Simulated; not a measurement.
**Telling polymorphs of Na2Al2B2O7 apart by ²³Na**

Computed with an electronic-structure code: DFT, r2SCAN, plane waves and PAW, scalar-relativistic, 500 eV cutoff. Q(²³Na) = 104.0 mb, I = 3/2. The cells come from the Materials Project (computed, not necessarily observed phases), with the atoms as given. Calculated pressures reach 4 GPa in size and forces 0.3 eV/Å in them. Spin–orbit coupling is left out.

Q: A calculated ²³Na parameter set reads: |C_Q| = 0.213 MHz, η = 0.00 (share 50 %); |C_Q| = 2.45 MHz, η = 0.00 (share 50 %). Which structure does it belong to?
A. P-31c, 26 atoms in the cell run; Na sites: (1) 9 O at 2.81–2.92 Å. (2) 6 O at 2.45 Å.
B. Cc, 26 atoms in the cell run; Na sites: (1) 6 O at 2.40–2.50 Å. (2) 9 O at 2.70–3.03 Å.

A: A. Na2Al2B2O7 in P-31c gives |C_Q| = 0.213 MHz, η = 0.00 (share 50 %); |C_Q| = 2.45 MHz, η = 0.00 (share 50 %); there Na has 9 O at 2.81–2.92 Å or 6 O at 2.45 Å. Na2Al2B2O7 in Cc gives |C_Q| = 0.932 MHz, η = 0.85 (share 50 %); |C_Q| = 2.43 MHz, η = 0.31 (share 50 %); there Na has 9 O at 2.70–3.03 Å or 6 O at 2.40–2.50 Å.

Timing: of two timed runs behind this (inputs of 26 atoms), the shorter took 95 s of wall time and the longer 4.9 min, on one thread of Arm Neoverse N1 or Arm Neoverse V1. The hosts were shared, so the times are rough. The program was a development build.
